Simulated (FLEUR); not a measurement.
# CuAu (R-3m) in FLEUR: further runs

The runs below take CuAu through band structure, equation of state, with LDA.

Program: FLEUR MaX-R8.1 (later development tree). These are calculated values, not measurements. Logs are shortened: lines on timing, memory, paths and dates and some standing lists are left out, and cuts for length are marked.

## Step 1: The structure

The structure is trigonal, space group R-3m (No. 166). Conventional cell: a = 2.886 Å, b = 2.886 Å, c = 12.769 Å, α = 90.00°, β = 90.00°, γ = 120.00°. Au (site symmetry -3m) is surrounded by 6 Cu at 2.70 Å and 6 Au at 2.89 Å. Cu (site symmetry -3m) has 6 Au at 2.70 Å and 6 Cu at 2.89 Å as nearest neighbours.

The cell comes from a database or a generator and needn't be the stable form of this composition.

## Step 2: Band structure, LDA

The input, inp.xml:

```xml
<?xml version="1.0" encoding="UTF-8" standalone="no"?>
<fleurInput fleurInputVersion="0.39">
   <comment>
      CuAu                                                                                                
   </comment>
   <calculationSetup>
      <cutoffs Kmax="4.14" Gmax="12.8" GmaxXC="12.8" numbands="0"/>
      <scfLoop itmax="60" minDistance="0.00001" maxIterBroyd="15" imix="Anderson" alpha="0.05" precondParam="0.0" spinf="2.0" sdNocoIR="T"/>
      <coreElectrons ctail="T" frcor="F" kcrel="0" coretail_lmax="0"/>
      <xcFunctional name="vwn" relativisticCorrections="F"/>
      <magnetism jspins="1"/>
      <soc l_soc="F" theta="0.0" phi="0.0" spav="F"/>
      <expertModes spex="0" secvar="F"/>
      <geometryOptimization l_f="F" forcealpha="1.0" forcemix="BFGS" epsdisp="0.00001" epsforce="0.00001"/>
      <ldaU l_linMix="F" mixParam="0.05" spinf="1.0"/>
   </calculationSetup>
   <cell>
      <bzIntegration valenceElectrons="38.0" mode="hist" fermiSmearingEnergy="0.00183747">
         <kPointListSelection listName="default-1"/>
         <!-- k-points included here -->
         <xi:include xmlns:xi="http://www.w3.org/2001/XInclude" href="kpts.xml"> </xi:include>
      </bzIntegration>
      <!-- symmetry operations included here -->
      <xi:include xmlns:xi="http://www.w3.org/2001/XInclude" href="sym.xml"> </xi:include>
      <bulkLattice scale="1.0">
         <bravaisMatrix>
[... 30 lines left out ...]
         <energyParameters s="4" p="4" d="3" f="4"/>
         <lo type="SCLO" l="0" n="3" eDeriv="0"/>
         <lo type="SCLO" l="1" n="3" eDeriv="0"/>
         <lo type="SCLO" l="1" n="3" eDeriv="1"/>
         <lo type="SCLO" l="2" n="3" eDeriv="2"/>
         <lo type="SCLO" l="3" n="4" eDeriv="2"/>
      </species>
   </atomSpecies>
   <atomGroups>
      <atomGroup species="Gold (Au)">
         <relPos label="                   1">.0000000000 .0000000000 .0000000000</relPos>
         <force calculate="T" relaxXYZ="TTT"/>
      </atomGroup>
      <atomGroup species="Copper (Cu)">
         <relPos label="                   2">1.000/2.000 1.000/2.000 1.000/2.000</relPos>
         <force calculate="T" relaxXYZ="TTT"/>
      </atomGroup>
   </atomGroups>
   <output dos="F" band="F" slice="F">
      <checks vchk="F" cdinf="F"/>
      <bandDOS minEnergy="-.5*Htr" maxEnergy="0.5*Htr" sigma="0.015" storeEVData="T"/>
      <vacuumDOS vacdos="F" integ="F" star="F" nstars="0" locx1="0.0" locy1="0.0" locx2="0.0" locy2="0.0" nstm="0" tworkf="0.0"/>
      <unfoldingBand unfoldBand="F" supercellX="1" supercellY="1" supercellZ="1"/>
      <plotting iplot="0" polar="F">
         <plot TwoD="T" vec1="  1.0  0.0  0.0" vec2="  0.0  1.0  0.0" vec3="  0.0  0.0  1.0" zero="  0.0  0.0  0.0" file="plot"/>
      </plotting>
      <chargeDensitySlicing numkpt="0" minEigenval="0.0" maxEigenval="0.0" nnne="0" pallst="F"/>
      <specialOutput eonly="F"/>
      <moessbauerParams electricFieldGradient="T" isomerShift="T" coreHyperfine="T" valenceHyperfine="T"/>
      <magneticCircularDichroism mcd="F" energyLo="-10.0" energyUp="0.0"/>
   </output>
  <!-- We include the file relax.xml here to enable relaxations (see documentation) -->
  <xi:include xmlns:xi="http://www.w3.org/2001/XInclude" href="relax.xml"> <xi:fallback/> </xi:include>
</fleurInput>
```

The input, crystal.txt:

```
CuAu
&input cartesian=F /
1.4430568479  0.8331492596  4.2561707609
-1.4430568479  0.8331492596  4.2561707609
0.0000000000  -1.6662985192  4.2561707609
1.8897261246
1.0 1.0 1.0

2
79 0.0000000000  0.0000000000  0.0000000000
29 0.5000000000  0.5000000000  0.5000000000

&kpt div1=11 div2=11 div3=11 gamma=T /
```

The input, inp.xml (bands):

```
<?xml version="1.0" encoding="UTF-8" standalone="no"?>
<fleurInput fleurInputVersion="0.39">
   <comment>
      CuAu                                                                                                
   </comment>
   <calculationSetup>
      <cutoffs Kmax="4.14" Gmax="12.8" GmaxXC="12.8" numbands="0"/>
      <scfLoop itmax="60" minDistance="0.00001" maxIterBroyd="15" imix="Anderson" alpha="0.05" precondParam="0.0" spinf="2.0" sdNocoIR="T"/>
      <coreElectrons ctail="T" frcor="F" kcrel="0" coretail_lmax="0"/>
      <xcFunctional name="vwn" relativisticCorrections="F"/>
      <magnetism jspins="1"/>
      <soc l_soc="F" theta="0.0" phi="0.0" spav="F"/>
      <expertModes spex="0" secvar="F"/>
      <geometryOptimization l_f="F" forcealpha="1.0" forcemix="BFGS" epsdisp="0.00001" epsforce="0.00001"/>
      <ldaU l_linMix="F" mixParam="0.05" spinf="1.0"/>
   </calculationSetup>
   <cell>
      <bzIntegration valenceElectrons="38.0" mode="hist" fermiSmearingEnergy="0.00183747">
         <kPointListSelection listName="path-1"/>
         <!-- k-points included here -->
         <xi:include xmlns:xi="http://www.w3.org/2001/XInclude" href="kpts.xml"> </xi:include>
      </bzIntegration>
      <!-- symmetry operations included here -->
      <xi:include xmlns:xi="http://www.w3.org/2001/XInclude" href="sym.xml"> </xi:include>
      <bulkLattice scale="1.0">
         <bravaisMatrix>
[... 29 lines left out ...]
         </electronConfig>
         <energyParameters s="4" p="4" d="3" f="4"/>
         <lo type="SCLO" l="0" n="3" eDeriv="0"/>
         <lo type="SCLO" l="1" n="3" eDeriv="0"/>
         <lo type="SCLO" l="1" n="3" eDeriv="1"/>
         <lo type="SCLO" l="2" n="3" eDeriv="2"/>
         <lo type="SCLO" l="3" n="4" eDeriv="2"/>
      </species>
   </atomSpecies>
   <atomGroups>
      <atomGroup species="Gold (Au)">
         <relPos label="                   1">.0000000000 .0000000000 .0000000000</relPos>
         <force calculate="T" relaxXYZ="TTT"/>
      </atomGroup>
      <atomGroup species="Copper (Cu)">
         <relPos label="                   2">1.000/2.000 1.000/2.000 1.000/2.000</relPos>
         <force calculate="T" relaxXYZ="TTT"/>
      </atomGroup>
   </atomGroups>
   <output dos="F" band="T" slice="F">
      <checks vchk="F" cdinf="F"/>
      <bandDOS minEnergy="-.5*Htr" maxEnergy="0.5*Htr" sigma="0.015" storeEVData="T"/>
      <vacuumDOS vacdos="F" integ="F" star="F" nstars="0" locx1="0.0" locy1="0.0" locx2="0.0" locy2="0.0" nstm="0" tworkf="0.0"/>
      <unfoldingBand unfoldBand="F" supercellX="1" supercellY="1" supercellZ="1"/>
      <plotting iplot="0" polar="F">
         <plot TwoD="T" vec1="  1.0  0.0  0.0" vec2="  0.0  1.0  0.0" vec3="  0.0  0.0  1.0" zero="  0.0  0.0  0.0" file="plot"/>
      </plotting>
      <chargeDensitySlicing numkpt="0" minEigenval="0.0" maxEigenval="0.0" nnne="0" pallst="F"/>
      <specialOutput eonly="F"/>
      <moessbauerParams electricFieldGradient="T" isomerShift="T" coreHyperfine="T" valenceHyperfine="T"/>
      <magneticCircularDichroism mcd="F" energyLo="-10.0" energyUp="0.0"/>
   </output>
  <!-- We include the file relax.xml here to enable relaxations (see documentation) -->
  <xi:include xmlns:xi="http://www.w3.org/2001/XInclude" href="relax.xml"> <xi:fallback/> </xi:include>
</fleurInput>
```

Potentials or basis: all-electron, FLAPW.

On the command line:

```
$ inpgen -f crystal.txt -profile fastHighL
$ # inp.xml edited to the form shown
$ fleur_MPI
$ fleur_MPI   # second run, on inp.xml (bands)
```

What it wrote:

```text
Welcome to FLEUR        (www.flapw.de)
      MaX-Release 8.1          (www.max-centre.eu)

 ========== k-point set info ==========
 Selected k-point list: default-1
 k-point list type: mesh
 11 x 11 x 11
 Number of k points: 146

 ------------Calculation Setup---------------------------
 Number of MPI-tasks      :            1
 Number of PE/node        :            1
 Number of OMP-threads    :            1
 Most efficient MPI parallelization for:
           1           2          73         146
 Additional eigenvalue parallelization possible
 Number of basis functions:          333
 Approximate size of matrices (H+S) per k-point:         0.002 GB
 --------------------------------------------------------
 Iteration:     1   Distance:      24.96158455 me/bohr^3
 Iteration:     2   Distance:      18.51286432 me/bohr^3
 Iteration:     3   Distance:      10.16909466 me/bohr^3
 Iteration:     4   Distance:       7.22153369 me/bohr^3
 Iteration:     5   Distance:       7.99176917 me/bohr^3
 Iteration:     6   Distance:       1.54311276 me/bohr^3
 Iteration:     7   Distance:       1.64652708 me/bohr^3
 Iteration:     8   Distance:       0.78049875 me/bohr^3
 Iteration:     9   Distance:       0.58680814 me/bohr^3
 Iteration:    10   Distance:       0.07129761 me/bohr^3
 Iteration:    11   Distance:       0.03556967 me/bohr^3
 Iteration:    12   Distance:       0.01080429 me/bohr^3
 Iteration:    13   Distance:       0.01008387 me/bohr^3
 Iteration:    14   Distance:       0.00091073 me/bohr^3
 Iteration:    15   Distance:       0.00057995 me/bohr^3
 Iteration:    16   Distance:       0.00038715 me/bohr^3
 Iteration:    17   Distance:       0.00011299 me/bohr^3
 Iteration:    18   Distance:       0.00006129 me/bohr^3
 Iteration:    19   Distance:       0.00001330 me/bohr^3
 Iteration:    20   Distance:       0.00000311 me/bohr^3

 ********************************************************************
 Run finished successfully
 Stop message:
   all done
 ********************************************************************
```

Wall time 2.3 min (1 thread of Arm Neoverse V1, shared host); peak memory 0.07 GiB.

Results:

| Item | Value |
| --- | --- |
| Free energy | -563001.8090 eV |
| Band gap along the path | none (metal or under the smearing width) |
| Valence electrons inside the program's atomic spheres | Au 17.02; Cu 18.08 (radii Au 2.37, Cu 2.37 bohr) |

Levels at the corners of the path, in eV from the Fermi level:
```csv
point,band 17,band 18,band 19,band 20,band 21,band 22
Γ,-2.20,-1.57,-1.57,-0.11,4.53,14.53
L,-2.03,-1.76,0.03,0.98,5.40,6.80
B1,-1.83,-1.73,2.32,2.63,3.52,3.89
B,-1.83,-1.73,2.32,2.63,3.52,3.89
Z,-2.54,-2.54,-2.16,-2.16,12.33,14.40
Γ,-2.20,-1.57,-1.57,-0.11,4.53,14.53
X,-1.90,-1.74,2.09,2.57,3.51,5.34
Q,-1.90,-1.74,2.09,2.57,3.51,5.34
F,-1.57,-1.42,-1.18,1.14,2.61,6.20
P1,-1.77,-1.66,-0.14,0.32,2.65,7.82
Z,-2.54,-2.54,-2.16,-2.16,12.33,14.40
L,-2.03,-1.76,0.03,0.98,5.40,6.80
P,-1.77,-1.66,-0.14,0.32,2.65,7.82
```

Core levels (eV from the Fermi level):
```
atom                                                                                                                                                                                                                                     levels
1 Au  1s1/2 -80590.3, 2s1/2 -14207.5, 2p1/2 -13626.6, 2p3/2 -11792.6, 3s1/2 -3350.9, 3p1/2 -3089.4, 3p3/2 -2684.8, 4s1/2 -724.8, 3d3/2 -2249.9, 3d5/2 -2162.9, 4p1/2 -613.3, 4p3/2 -516.1, 4d3/2 -333.6, 4d5/2 -315.4, 4f5/2 -81.1, 4f7/2 -77.3
2 Cu                                                                                                                                                                                   1s1/2 -8828.6, 2s1/2 -1057.6, 2p1/2 -927.4, 2p3/2 -906.9
```

Caveat: spin-orbit coupling is left out, which moves the levels of the heavy elements.

## Step 3: Equation of state, LDA, 14.43 Å³/atom (volume scaled by 0.94)

Changes to inp.xml since step 2:

```diff
@@ -6,3 +6,3 @@
    <calculationSetup>
-      <cutoffs Kmax="4.14" Gmax="12.8" GmaxXC="12.8" numbands="0"/>
+      <cutoffs Kmax="4.28" Gmax="13.3" GmaxXC="13.3" numbands="0"/>
       <scfLoop itmax="60" minDistance="0.00001" maxIterBroyd="15" imix="Anderson" alpha="0.05" precondParam="0.0" spinf="2.0" sdNocoIR="T"/>
@@ -24,3 +24,3 @@
       <xi:include xmlns:xi="http://www.w3.org/2001/XInclude" href="sym.xml"> </xi:include>
-      <bulkLattice scale="1.0">
+      <bulkLattice scale="0.9795861087">
          <bravaisMatrix>
@@ -34,3 +34,3 @@
       <species name="Gold (Au)" element="Au" atomicNumber="79">
-         <mtSphere radius="2.37" gridPoints="783" logIncrement="0.017"/>
+         <mtSphere radius="2.29" gridPoints="783" logIncrement="0.017"/>
          <atomicCutoffs lmax="9" lnonsphr="9"/>
@@ -49,3 +49,3 @@
       <species name="Copper (Cu)" element="Cu" atomicNumber="29">
-         <mtSphere radius="2.37" gridPoints="783" logIncrement="0.016"/>
+         <mtSphere radius="2.29" gridPoints="783" logIncrement="0.016"/>
          <atomicCutoffs lmax="9" lnonsphr="9"/>
```

Potentials or basis: all-electron, FLAPW.

On the command line:

```
$ inpgen -f crystal.txt -profile fastHighL
$ # inp.xml edited to the form shown
$ fleur_MPI
```

Run time: 2.3 min. Hardware: 1 thread of Arm Neoverse V1, shared host; peak memory 0.09 GiB.

It converged, with:

| Property | Result |
| --- | --- |
| Free energy | -563001.9097 eV |
| Band gap on the k mesh | none (metal or under the smearing width) |
| Valence electrons inside the program's atomic spheres | Au 16.78; Cu 17.99 (radii Au 2.29, Cu 2.29 bohr) |

## Step 4: Equation of state, LDA, 14.74 Å³/atom (volume scaled by 0.96)

Changes to inp.xml since step 3:

```diff
@@ -24,3 +24,3 @@
       <xi:include xmlns:xi="http://www.w3.org/2001/XInclude" href="sym.xml"> </xi:include>
-      <bulkLattice scale="0.9795861087">
+      <bulkLattice scale="0.9864848297">
          <bravaisMatrix>
```

On the command line:

```
$ inpgen -f crystal.txt -profile fastHighL
$ # inp.xml edited to the form shown
$ fleur_MPI
```

It took 2.5 min on 1 thread of Arm Neoverse V1, shared host; peak memory 0.09 GiB.

The run converged. Its results:

```yaml
Free_energy: -563001.8863 eV
Band_gap_on_the_k_mesh: none (metal or under the smearing width)
Valence_electrons_inside_the_program's_atomic_spheres: Au 16.77; Cu 17.96 (radii Au 2.29, Cu 2.29 bohr)
```

## Step 5: Equation of state, LDA, 15.35 Å³/atom

Changes to inp.xml since step 4:

```diff
@@ -24,3 +24,3 @@
       <xi:include xmlns:xi="http://www.w3.org/2001/XInclude" href="sym.xml"> </xi:include>
-      <bulkLattice scale="0.9864848297">
+      <bulkLattice scale="1.0000000000">
          <bravaisMatrix>
```

On the command line:

```
$ inpgen -f crystal.txt -profile fastHighL
$ # inp.xml edited to the form shown
$ fleur_MPI
```

Wall time 2.6 min (1 thread of Arm Neoverse V1, shared host); peak memory 0.09 GiB.

The run converged. Its results:

| Property | Result |
| --- | --- |
| Free energy | -563001.8064 eV |
| Band gap on the k mesh | none (metal or under the smearing width) |
| Valence electrons inside the program's atomic spheres | Au 16.74; Cu 17.92 (radii Au 2.29, Cu 2.29 bohr) |

## Step 6: Equation of state, LDA, 15.97 Å³/atom (volume scaled by 1.04)

Changes to inp.xml since step 5:

```diff
@@ -24,3 +24,3 @@
       <xi:include xmlns:xi="http://www.w3.org/2001/XInclude" href="sym.xml"> </xi:include>
-      <bulkLattice scale="1.0000000000">
+      <bulkLattice scale="1.0131594038">
          <bravaisMatrix>
```

Potentials or basis: all-electron, FLAPW.

On the command line:

```
$ inpgen -f crystal.txt -profile fastHighL
$ # inp.xml edited to the form shown
$ fleur_MPI
```

Run time: 2.7 min. Hardware: 1 thread of Arm Neoverse V1, shared host; peak memory 0.09 GiB.

Results (log left out):

```yaml
Free_energy: -563001.6922 eV
Band_gap_on_the_k_mesh: none (metal or under the smearing width)
Valence_electrons_inside_the_program's_atomic_spheres: Au 16.71; Cu 17.88 (radii Au 2.29, Cu 2.29 bohr)
```

## Step 7: Equation of state, LDA, 16.27 Å³/atom (volume scaled by 1.06)

Changes to inp.xml since step 6:

```diff
@@ -24,3 +24,3 @@
       <xi:include xmlns:xi="http://www.w3.org/2001/XInclude" href="sym.xml"> </xi:include>
-      <bulkLattice scale="1.0131594038">
+      <bulkLattice scale="1.0196128224">
          <bravaisMatrix>
```

On the command line:

```
$ inpgen -f crystal.txt -profile fastHighL
$ # inp.xml edited to the form shown
$ fleur_MPI
```

Wall time 2.8 min (1 thread of Arm Neoverse V1, shared host); peak memory 0.09 GiB.

Results (log left out):

```
Free energy                                           : -563001.6250 eV
Band gap on the k mesh                                : none (metal or under the smearing width)
Valence electrons inside the program's atomic spheres : Au 16.70; Cu 17.86 (radii Au 2.29, Cu 2.29 bohr)
```

## Step 8: Equation of state, LDA

This step only gathers the single runs of the series.

Results:

```yaml
Equilibrium_volume: "14.07 Å³/atom (rough: see the caveat)"
Bulk_modulus_at_fixed_shape_and_positions: 188 GPa (rough)
```

Energy against volume, from the lowest point:
```csv
volume (Å³/atom),energy (meV/atom)
14.430,0.00
14.737,11.70
15.351,51.65
15.965,108.72
16.272,142.32
```

Caveat: the minimum lies near or beyond the end of the volumes run; the cell was scaled at fixed shape and fractional positions, which overstates the stiffness of a crystal with free parameters, most of all of layers and chains.
